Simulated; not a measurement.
Crystal: FeSi2 (Linzhiite).

```
Fe Si
1.0
     2.68400    0.00000    0.00000
     0.00000    2.68400    0.00000
     0.00000    0.00000    5.12800
Fe Si
1 2
Direct
  0.00000 0.00000 0.00000
  0.50000 0.50000 0.73000
  0.50000 0.50000 0.27000
```

* Program: an electronic-structure code
* Task: single point
* Functional: PBE
* Potentials or basis: all-electron LAPW, scalar-relativistic
* Cutoff: 288 eV (chosen from the basis error)
* Basis error allowed: 0.001 eV/atom
* k mesh: 10 × 10 × 5
* Occupations: fermi-dirac, width 0.05 eV
* Spin: collinear spin, ferromagnetic start
* Starting moments: [3.0, 0.0, 0.0] μB

On this cell: pressure 3.7 GPa; largest force 0.460 eV/Å; net moment 0.11 μB per cell; site moments Fe +0.11; Si -0.00 μB; band gap on the k mesh none (metal or under the smearing width).

The same run follows on a disturbed copy (atoms moved at random, drawn with an rms of 0.05 Å):

```
CELL_PARAMETERS angstrom
2.68400 0.00000 0.00000
0.00000 2.68400 0.00000
0.00000 0.00000 5.12800
ATOMIC_POSITIONS crystal
Fe 0.98344 0.99065 0.99585
Si 0.51457 0.50864 0.73336
Si 0.48950 0.48977 0.26766
```

Question: What changes?

Answer: The energy (extrapolated to zero smearing) moves by +17.1 meV/atom; pressure 4.8 GPa; largest force 1.293 eV/Å; net moment 0.12 μB per cell; site moments Fe +0.13; Si -0.00 μB; band gap on the k mesh none (metal or under the smearing width).

Forces on the atoms (eV/Å):
```
Fe   0.503  0.245  0.424
Si  -0.481 -0.291 -1.165
Si  -0.022  0.046  0.741
```

Stress tensor (GPa, compression positive):
```
5.81 0.38 1.81
0.38 5.92 1.32
1.81 1.32 2.72
```

Caveats: the starting moments weren't kept.

Cost: of two timed runs behind this (PBE single point; inputs of 3 atoms), the shorter needed 14 s of wall time and the longer 85 s, on 4 threads of Arm Neoverse V2. Launch command: `dft run input.yaml --threads 4 --pin off --max-ram 12288MiB --backend cpu --events-out ev --progress --plain --runs-dir out`. The hosts were shared with other jobs. The program was a development build.
